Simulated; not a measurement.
Space group P-6m2 (No. 187). a = 2.868 Å, b = 2.868 Å, c = 2.902 Å, α = 90.00°, β = 90.00°, γ = 120.00°
```tsv
atom	site	symmetry	x	y	z
W	1d	-6m2	0.3333	0.6667	0.5000
N	1a	-6m2	0.0000	0.0000	0.0000
```

Equation of state of this WN structure (not necessarily the ground state), with shape and atoms relaxed at each volume where symmetry leaves them free. It has no gap at any of these volumes. The calculation used DFT PBE, scalar-relativistic, plane waves, PAW.

Settings: cutoff 420 eV, Γ-centred mesh 18×18×14 on the computed 2-atom cell, Gaussian smearing of 0.10 eV; no spin polarisation.

```json
{"V (Å³/atom)": "9.097", "E − E(largest V) (meV/atom)": "116.97", "P (GPa)": "63.24"}
{"V (Å³/atom)": "9.407", "E − E(largest V) (meV/atom)": "14.36", "P (GPa)": "43.35"}
{"V (Å³/atom)": "9.717", "E − E(largest V) (meV/atom)": "-52.71", "P (GPa)": "26.47"}
{"V (Å³/atom)": "10.027", "E − E(largest V) (meV/atom)": "-89.68", "P (GPa)": "12.15"}
{"V (Å³/atom)": "10.338", "E − E(largest V) (meV/atom)": "-101.06", "P (GPa)": "0.00"}
{"V (Å³/atom)": "10.648", "E − E(largest V) (meV/atom)": "-90.77", "P (GPa)": "-10.32"}
{"V (Å³/atom)": "10.958", "E − E(largest V) (meV/atom)": "-62.08", "P (GPa)": "-19.07"}
{"V (Å³/atom)": "11.371", "E − E(largest V) (meV/atom)": "0.00", "P (GPa)": "-28.67"}
```

Fit a third-order Birch–Murnaghan equation to E(V).

V0 = 10.34 Å³/atom, B0 = 372 GPa, B0' = 4.5.

Spin-orbit coupling is left out, which matters for the bands of heavy elements. Spin polarisation was left out, and a magnetic state may lie lower.

Cost: 8 runs of about 5.9 core-minutes in all, on Intel Xeon Platinum 8259CL (Skylake/Cascade Lake) (shared hosts).